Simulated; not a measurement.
The cell is COD entry 9008804, as deposited and not checked against the literature; nothing was relaxed.

MgAu: DFT, PBE, all-electron LAPW, scalar-relativistic.

Command: `dft run input.yaml --threads 1 --pin off --max-ram 2048MiB --backend cpu --events-out ev --progress --plain --runs-dir out` The run took about 53 s on 1 thread of a shared machine.

```yaml
crystal:
  lattice:
    - [3.259, 0.0, 0.0]
    - [0.0, 3.259, 0.0]
    - [0.0, 0.0, 3.259]
  atoms:
    - { symbol: Mg, position: [0.5, 0.5, 0.5] }
    - { symbol: Au, position: [0.0, 0.0, 0.0] }
kpoints:
  mp_grid: { grid: [13, 13, 13] }
  band_path:
    path:
      - [0.0, 0.0, 0.0]
      - [0.0, 0.5, 0.0]
      - [0.5, 0.5, 0.0]
      - [0.0, 0.0, 0.0]
      - [0.5, 0.5, 0.5]
      - [0.0, 0.5, 0.0]
      - [0.5, 0.5, 0.5]
      - [0.5, 0.5, 0.0]
    npoints: 14
scf:
  occupations: { method: fermi_dirac, width: 0.05 }
hamiltonian:
  xc: pbe
  pseudopotentials: { kind: all_electron, lapw: { basis_error: 0.00025 } }
output:
  forces: true
  stress: true
  eigenvalues: true
  fatbands: true
  populations: true
  dos: { projected: true, de: 0.2, e_range: [-14, 8] }
```

Output:

```
Mg: projections on atomic orbitals take those of the free atom 1s2 2s2 2p6 3s2, of charge +0.00 (hamiltonian.pseudopotentials.projection_atoms)
Au: projections on atomic orbitals take those of the free atom 1s2 2s2 2p6 3s2 3p6 3d10 4s2 4p6 4d10 4f14 5s2 5p6 5d10 6s1, of charge +0.00 (hamiltonian.pseudopotentials.projection_atoms)
LAPW: plane waves up to 7.959 Å⁻¹, error target 2.5e-4 eV per atom; small_component_spin mean_spin; Mg in spheres of 1.271 Å, 10 of its electrons in bands, Dirac shells []; Au in spheres of 1.551 Å, 43 of its electrons in bands, Dirac shells []
Engine: dft
Pseudopotentials: kind: all_electron
Pseudopotential: Mg, LAPW, valence charge 10, Koelling and Harmon's equation, gaussian nucleus
Pseudopotential: Au, LAPW, valence charge 43, Koelling and Harmon's equation, gaussian nucleus
Functional definition: PBE
  parameter kappa = 0.804
  parameter beta = 0.06672455060314922
  exchange = pbe_x(kappa = kappa, mu = beta*pi^2/3)
  correlation = pbe_c(beta = beta)
Crystal: 2 atoms, lattice volume = 34.614 Å³
Basis set: ecut = 241.33772544137727 eV, 305 PW (Γ), exchange–correlation at level 2
Bands: 32, of which v1, the nominal top of the filled ones, is band 27 counted from 1 (26 counted from 0)
Symmetry: 48 space group operations
Space group: Pm-3m (ITA 221), of the structure as read, at distance tolerance 3.3e-5 Å
k-points: 84 of 2197
Non-local potential: Mg, projectors of the file, none
Non-local potential: Au, projectors of the file, none
Initial density: superposition of atomic densities (chi_scale 0.1, normalization cell, long waves kept (reshape's long-wave potential 0.00 eV rms))
Initial wavefunctions: plane waves of lowest kinetic energy (no species holds an atomic orbital)
Functional: x = pbe(κ = 0.804, μ = 0.2195149727645171), c = pbe(β = 0.06672455060314922)
iter 1 solved again at ethr=1.69e-4 eV; its pass at ethr=1.00e-1 eV (dr2=8.94e-2 eV) is discarded
SCF iter   1: F=—  HF=-522678.010978 eV  |F-HF|=—  |Δ(HF+E_count)|=         —  Δρ=1.94e-2  dr2=8.96e-2  ethr=1.69e-4  ⟨swp⟩=3.0  Hψ=16844  notcnv=0
preconditioner: auto → Kerker (q_TF=auto, 2.929 Å⁻¹)  [metal: Δε(μ)=0.063 eV  Ē_g=11.270 eV  σ=0.050 eV  W_gap=0.28  n_scr=18 (ndim 8)  ℏωp=22.8 eV  f_vac=0.000  D(μ)=0.51/eV (n_scr^D=0)]
SCF iter   2: F=—  HF=-522677.659071 eV  |F-HF|=—  |Δ(HF+E_count)|=   3.52e-1  Δρ=1.26e-2  dr2=1.07e-1  ethr=1.69e-4  ⟨swp⟩=3.0  Hψ=8683  notcnv=0
SCF iter   3: F=—  HF=-522677.485351 eV  |F-HF|=—  |Δ(HF+E_count)|=   1.74e-1  Δρ=7.94e-3  dr2=3.44e-2  ethr=1.69e-4  ⟨swp⟩=2.0  Hψ=7728  notcnv=0
SCF iter   4: F=—  HF=-522677.479533 eV  |F-HF|=—  |Δ(HF+E_count)|=         —  Δρ=4.62e-3  dr2=1.39e-2  ethr=6.49e-5  ⟨swp⟩=2.0  Hψ=7280  notcnv=0
the basis was enlarged: its passes take 349.1 KiB over the memory plan, 1 of 1 planned eigensolver slots
SCF iter   5: F=—  HF=-522677.476541 eV  |F-HF|=—  |Δ(HF+E_count)|=   2.99e-3  Δρ=2.05e-3  dr2=2.95e-3  ethr=2.63e-5  ⟨swp⟩=2.0  Hψ=7681  notcnv=0
iter 6 solved again at ethr=1.49e-7 eV; its pass at ethr=5.56e-6 eV (dr2=7.90e-5 eV) is discarded
SCF iter   6: F=—  HF=-522677.475937 eV  |F-HF|=—  |Δ(HF+E_count)|=   6.04e-4  Δρ=3.95e-4  dr2=7.89e-5  ethr=1.49e-7  ⟨swp⟩=2.0  Hψ=13196  notcnv=0
SCF iter   7: F=—  HF=-522677.475931 eV  |F-HF|=—  |Δ(HF+E_count)|=   5.24e-6  Δρ=2.43e-4  dr2=2.77e-5  ethr=1.49e-7  ⟨swp⟩=2.0  Hψ=7690  notcnv=0
SCF iter   8: F=—  HF=-522677.475931 eV  |F-HF|=—  |Δ(HF+E_count)|=   8.86e-7  Δρ=8.43e-5  dr2=3.47e-6  ethr=5.22e-8  ⟨swp⟩=2.0  Hψ=7690  notcnv=0
SCF iter   9: F=—  HF=-522677.475929 eV  |F-HF|=—  |Δ(HF+E_count)|=   1.20e-6  Δρ=3.55e-5  dr2=3.45e-7  ethr=6.55e-9  ⟨swp⟩=2.0  Hψ=7690  notcnv=0
SCF iter  10: F=-522677.475929 eV  HF=-522677.475929 eV  |F-HF|=1.32e-8  |Δ(HF+E_count)|=   1.12e-8  Δρ=9.59e-6  dr2=2.98e-8  ethr=6.50e-10  ⟨swp⟩=2.0  Hψ=7690  notcnv=0
SCF 1 converged in 10 iterations: F = -522677.475929 eV  dr2 = 2.98e-8
NSCF: frozen V_eff on 99 k-points
SCF converged after 10 iterations
Free energy (F): -522677.475929 eV
Harris-Foulkes:  -522677.475929 eV  (|F-HF|=1.32e-8)
Internal energy: -522677.470389 eV  (E = F + TS)
E sigma→0 (E₀):  -522677.473159 eV
Entropy (-TS):   -0.005541 eV (-2.770 meV/atom)
Fermi energy:    16.451053 eV
--- Per-component energies (eV) ---
  E_band       = -4495.293825
  E_kinetic    = 594983.547821
  E_xc         = -10363.668274
  E_electrostatic = -1107297.349935  (all electrons and nuclei)
  E_smearing   = -0.005541  (= −TS)
  E_closure    = 0.000000  (closes the sum)
  E_atoms      = -522671.552710  (free atoms, spherical and without spin; not in F)
  Σ components = -522677.475929   (vs F -522677.475929, Δ=0.00e0)
  Basis errors (estimates in eV, not in F): energy 6.1e-5 per atom: plane waves 5.3e-5 (2.7e-5 summed), levels above the bands 1.4e-59, relativity 3.2e-9, radial functions 8.2e-6, core shells 1.0e-9; eigenvalues (radial functions only) 8.0e-7; not estimated: angular momenta, meshes, grids; target (lapw.basis_error) 2.5e-4; muffin-tin radii Mg 1.271 Å, Au 1.551 Å
--- Forces (eV/Å), atoms counted from 1 ---
  atom   1  Mg    -0.00000000     0.00000000     0.00000000
  atom   2  Au    -0.00000000    -0.00000000     0.00000000
  max |Σ_I F_I| component: 8.71e-31 eV/Å
--- Stress (GPa, compression-positive) ---
        3.759658      -0.000000       0.000000
       -0.000000       3.759658       0.000000
        0.000000       0.000000       3.759658
  P = ⅓ Tr σ = 3.7597 GPa (37.597 kbar)
--- Band table (eV; the first three rows and the last of 84) ---
  k-point 0: bands = ["-306.9936", "-306.9936", "-306.9936", "-306.9843", "-306.9843", "-89.6670", "-62.7409", "-62.7341", "-62.7341", "-62.7341", "-62.7287", "-62.7287", "-62.7287", "-59.3241", "-41.0754", "-41.0754", "-41.0754", "-26.0749", "-26.0749", "-26.0749", "7.3116", "10.6344", "10.6344", "12.4073", "12.4073", "12.4073", "21.8740", "21.8740", "21.8740", "25.3619", "25.3619", "26.6785"]
  k-point 1: bands = ["-306.9936", "-306.9936", "-306.9936", "-306.9843", "-306.9843", "-89.6669", "-62.7409", "-62.7341", "-62.7341", "-62.7341", "-62.7287", "-62.7287", "-62.7287", "-59.3241", "-41.0769", "-41.0753", "-41.0753", "-26.0758", "-26.0749", "-26.0749", "7.4072", "10.6500", "10.6797", "12.3621", "12.3621", "12.4123", "21.0412", "22.0045", "22.0045", "25.2759", "25.7923", "27.2477"]
  k-point 2: bands = ["-306.9936", "-306.9936", "-306.9936", "-306.9843", "-306.9843", "-89.6668", "-62.7409", "-62.7341", "-62.7341", "-62.7341", "-62.7288", "-62.7287", "-62.7287", "-59.3239", "-41.0809", "-41.0750", "-41.0750", "-26.0781", "-26.0748", "-26.0748", "7.6862", "10.6937", "10.8121", "12.2407", "12.2407", "12.4263", "19.4919", "22.3784", "22.3784", "25.0397", "26.1507", "28.9329"]
  k-point 83: bands = ["-306.9936", "-306.9936", "-306.9936", "-306.9843", "-306.9843", "-89.6654", "-62.7409", "-62.7340", "-62.7340", "-62.7340", "-62.7288", "-62.7288", "-62.7288", "-59.3220", "-41.0963", "-41.0963", "-41.0963", "-26.0867", "-26.0867", "-26.0867", "10.5390", "10.5668", "10.5668", "13.1170", "13.1170", "17.3922", "18.4760", "18.4760", "19.8334", "21.2480", "22.6183", "22.6183"]
--- Löwdin populations: 2 sites ---
  site symbol       q [e]
     0     Mg     11.1001
     1     Au     79.3083
  spilling = 0.006501 (of n_electrons = 91.000000)
```

populations.tsv:

```
# site	symbol	l	j	q
# orbitals = lowdin
# n_electrons = 91.000000
# spilling = 0.006501
# projection_atom_Mg: 1s2 2s2 2p6 3s2
# projection_atom_Au: 1s2 2s2 2p6 3s2 3p6 3d10 4s2 4p6 4d10 4f14 5s2 5p6 5d10 6s1
0	Mg	0_1S	-	1.999960
0	Mg	0_2S	-	1.995600
0	Mg	0_3S	-	1.104763
0	Mg	1_2P	-	5.999782
1	Au	0_1S	-	2.000000
1	Au	0_2S	-	1.999995
1	Au	0_3S	-	1.999944
1	Au	0_4S	-	1.999453
1	Au	0_5S	-	1.992632
1	Au	0_6S	-	1.493355
1	Au	1_2P	-	6.000000
1	Au	1_3P	-	6.000000
1	Au	1_4P	-	5.999983
1	Au	1_5P	-	5.998212
1	Au	2_3D	-	10.000000
1	Au	2_4D	-	9.999997
1	Au	2_5D	-	9.824701
1	Au	3_4F	-	13.999996
```
